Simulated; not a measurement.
LiHO single point

input.yaml

```yaml
crystal:
  lattice:
    - [3.598108, 0.0, 0.0]
    - [0.0, 3.598108, 0.0]
    - [0.0, 0.0, 4.397688]
  atoms:
    - { symbol: O, position: [0.0, 0.5, 0.1941] }
    - { symbol: O, position: [0.5, 0.0, 0.8059] }
    - { symbol: H, position: [0.0, 0.5, 0.4072] }
    - { symbol: H, position: [0.5, 0.0, 0.5928] }
    - { symbol: Li, position: [0.0, 0.0, 0.0] }
    - { symbol: Li, position: [0.5, 0.5, 0.0] }
  symmetry: { tolerance: 0.0003 }
kpoints:
  mp_grid: { grid: [7, 7, 6], shift: [0, 0, 0] }
  band_path:
    path:
      - [0.0, 0.0, 0.0]
      - [0.0, 0.5, 0.0]
      - [0.5, 0.5, 0.0]
      - [0.0, 0.0, 0.0]
      - [0.0, 0.0, 0.5]
      - [0.0, 0.5, 0.5]
      - [0.5, 0.5, 0.5]
      - [0.0, 0.0, 0.5]
      - [0.0, 0.5, 0.0]
      - [0.0, 0.5, 0.5]
      - [0.5, 0.5, 0.0]
    npoints: 6
magnetization:
  spin_polarized: false
scf:
  occupations: { method: gaussian, width: 0.1162 }
  lower_state_search: "off"
  max_iter: 200
hamiltonian:
  pseudopotentials: { kind: paw }
  xc: pbe
basis:
  ecutwfc: 420
  fft_grid_basis: typed
output:
  forces: true
  stress: true
  eigenvalues: true
  bader: true
  populations: true
  elf: true
  write_potential: true
  volumetric_format: npy
  dos:
    e_range: [-12, 8]
    de: 0.05
    projected: { site_lists: { H: [H], Li: [Li], O: [O] } }
checkpoint:
  read: saved_state
```

The run starts from an earlier solution of this cell. 

Output (shortened):

```
Pseudopotentials: kind: paw
Pseudopotential: O, paw, valence charge 6, recommended cutoff 420 eV (normal), O.paw
Pseudopotential: H, paw, valence charge 1, recommended cutoff 420 eV (normal), H.paw
Pseudopotential: Li, paw, valence charge 3, recommended cutoff 420 eV (normal), Li.paw
Functional definition: PBE
  exchange = pbe_x(kappa = kappa, mu = beta*pi^2/3)
  correlation = pbe_c(beta = beta)
Crystal: 6 atoms, lattice volume = 56.934 Å³
Basis set: ecut = 420 eV, 1103 PW (Γ), exchange–correlation on 50×50×60 points (8 copies of the dense FFT grid, shifted against one another)
Bands: 16, of which v1, the nominal top of the filled ones, is band 10 counted from 1 (9 counted from 0)
Symmetry: 16 space group operations
Space group: P4/nmm (ITA 129), of the structure as read, at distance tolerance 1.2e-3 Å
k-points: 40 of 294
Initial density: read from a saved state, or passed on in memory by an earlier SCF of this step, an earlier step, the calling program or the single point that the run made first
Functional: x = pbe(κ = 0.804, μ = 0.2195), c = pbe(β = 0.0667)
SCF iter   1: F=—  Δρ=4.39e-4  dr2=2.27e-5
SCF iter   2: F=—  Δρ=2.33e-4  dr2=5.73e-6
SCF iter   3: F=—  Δρ=1.02e-4  dr2=1.93e-6
SCF iter   4: F=-1580.3356 eV  Δρ=6.73e-6  dr2=1.14e-8
Free energy (F): -1580.3356 eV
Harris-Foulkes:  -1580.3356 eV  (|F-HF|=8.33e-8)
Internal energy: -1580.3356 eV  (E = F + TS)
E sigma→0 (E₀):  -1580.3356 eV
Fermi energy:    1.8221 eV
--- Per-component energies (eV) ---
  E_band       = -266.2514
  E_kinetic    = 427.0097
  E_local      = -1292.6273  (includes V_loc(G=0)·N_el)
  E_nonlocal   = 34.1049
  E_hartree    = 452.9728
  E_xc         = -188.5717
  E_vxc        = -241.0299  (∫ρ·V_xc dr)
  E_paw        = -360.6111  (= ΣΔE_a)
  E_vpaw       = -99.6546  (= ΣTr[D̂ρ^β])
  E_aug_tail   = 0.0024  (compensation charges beyond the density's cutoff)
  E_ewald      = -652.6154
  E_smearing   =  0.0000  (= −TS)
--- Forces (eV/Å), atoms counted from 1 ---
  atom   1  O      0.0000     0.0000    -1.8183
  atom   2  O      0.0000     0.0000     1.8183
  atom   3  H      0.0000     0.0000     1.6585
  atom   4  H      0.0000     0.0000    -1.6585
  atom   5  Li     0.0000     0.0000     0.0000
  atom   6  Li     0.0000     0.0000     0.0000
--- Stress (GPa, compression-positive) ---
       -1.1625       0.0000       0.0000
        0.0000      -1.1625       0.0000
        0.0000       0.0000       8.6427
  P = ⅓ Tr σ = 2.1059 GPa (21.059 kbar)
--- Löwdin populations: 6 sites ---
  site symbol       q [e]
     0      O      7.0159
     1      O      7.0159
     2      H      0.6266
     3      H      0.6266
     4     Li      2.2440
     5     Li      2.2440
  spilling = 0.0114 (of n_electrons = 20.0000)
```

Origin: a database entry at a rescaled volume. Caveats: atoms or cell far from equilibrium.

Time and hardware: the run behind this (6 atoms in its input) took 68 s of wall time on one thread (processor not recorded). The program was a development build.
